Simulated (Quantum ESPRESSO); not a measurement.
Runs of Quantum ESPRESSO 7.5 on MnRh. Symmetry: Pm-3m, No. 221, cubic system. The conventional cell has a = 3.044 Å, b = 3.044 Å, c = 3.044 Å, α = 90.00°, β = 90.00°, γ = 90.00°. Rh (site symmetry m-3m) has 8 Mn at 2.64 Å as nearest neighbours. Mn (site symmetry m-3m) is surrounded by 8 Rh at 2.64 Å. 

```csv
cell,gap on the mesh (eV),pressure (GPa),moment (μB)
relaxed to 5 GPa,none,4.9,4.02
relaxed to 2 GPa,none,1.9,4.03
relaxed to 0.3 kbar,none,0.0,(a)
relaxed to 20 GPa,none,19.9,3.93
relaxed to 10 GPa,none,9.9,(b)
```

Alike in all rows: task relaxation of cell and atoms; level PBEsol; potentials or basis GBRV 1.5 PBEsol; spin collinear, ferromagnetic start; k mesh 9 × 9 × 9; cutoff (eV) 707; smearing fermi-dirac 0.05 eV.

Estimate the missing entries.

(a) 4.04; (b) 3.98.

A k mesh can miss the band edges, and the runs leave out spin-orbit coupling on Rh.

A gap of «none» marks a metal or a gap under the smearing width.

Cost: 5 timed runs behind this (PBEsol cell relaxation; inputs of 2 atoms) took 88 s to 2.3 min of wall time each (median 1.8 min), on 2 MPI ranks of Arm Neoverse V1. Launch command: `OMP_NUM_THREADS=1 mpirun -n 2 pw.x -nk 2 -in pw.in > pw.out`. The hosts were shared, so the times are rough.
